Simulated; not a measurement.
## Sb2Au: computed properties

Level of theory: DFT PBE, scalar-relativistic, plane waves, PAW.

Settings: cutoff 420 eV, Γ-centred mesh 10×10×10 on the computed 3-atom cell, Gaussian smearing of 0.10 eV; no spin polarisation.

The structure is relaxed at this level of theory with its symmetry kept. Whether it is the stable form of this composition wasn't checked.

It takes space group Fm-3m (No. 225, cubic). Conventional cell: a = 6.881 Å, b = 6.881 Å, c = 6.881 Å, α = 90.00°, β = 90.00°, γ = 90.00°. Sb (site symmetry -43m) has 4 Au at 2.98 Å as nearest neighbours. Au (site symmetry m-3m) is surrounded by 8 Sb at 2.98 Å.

```json
{
 "Volume per atom": "27.15 Å³",
 "Formation energy from the elements' standard states (uncorrected)": "+0.060 eV/atom",
 "Kohn–Sham band gap": "none (metal)",
 "Density of states at the Fermi level": "0.99 states/eV per cell",
 "Löwdin character within 0.5 eV of the Fermi level": "Sb 5p 76 %, Au 5d 11 %",
 "Bulk modulus": "71 GPa",
 "Its pressure derivative": "5.0",
 "Bader charges (e)": "Sb (2 in the cell) 0.32, Au (1 in the cell) -0.64"
}
```

Spin-orbit coupling is left out, which matters for the bands of heavy elements.

Timing: 11 of the runs behind this took 5.2 to 41 s of wall time each (median 6.9 s), on one thread of Arm Neoverse V1 (where recorded). Among them: PBE single point (8 runs), 5.6 to 41 s each; PBE cell relaxation, 28 s. Each time covers all that its run computed. Some hosts were shared with other jobs. The program was a development build.
